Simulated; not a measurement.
SnAs:

```
CELL_PARAMETERS angstrom
0.00000 2.84050 2.84050
2.84050 0.00000 2.84050
2.84050 2.84050 0.00000
ATOMIC_POSITIONS crystal
Sn 0.00000 0.00000 0.00000
As 0.50000 0.50000 0.50000
```

Program: an electronic-structure code. Alike in all runs: cell as given. Hardware: 2 threads of Arm Neoverse V2, with other jobs on the host.

Task: Order these runs on this cell by their wall time, lowest first.
A. task single point; level PBEsol; potentials or basis PseudoDojo standard (PBEsol files); spin SOC, no magnetisation; k mesh 8 × 8 × 8; cutoff (eV) 1143; smearing cold 0.05 eV; mesh quality not flagged
B. task band structure; level BLYP; potentials or basis built-in PAW; spin off; k mesh 8 × 8 × 8; cutoff (eV) 420; smearing fermi-dirac 0.05 eV; points for each segment of the path 14; mesh quality not flagged
C. task band structure; level r2SCAN; potentials or basis built-in PAW; spin off; k mesh 8 × 8 × 8; cutoff (eV) 500; smearing fermi-dirac 0.05 eV; points for each segment of the path 14; mesh quality not flagged
D. task atomic charges; level r2SCANh+D3(BJ); potentials or basis built-in PAW polarizable; spin collinear, ferromagnetic start; k mesh 5 × 5 × 5; cutoff (eV) 500; smearing cold 0.01 eV; mesh quality coarse

Result: B (2 s), C (4.8 s), A (17 s), D (41 s).

Caveats: some runs use coarse meshes.

Not every run made on this cell is shown here.
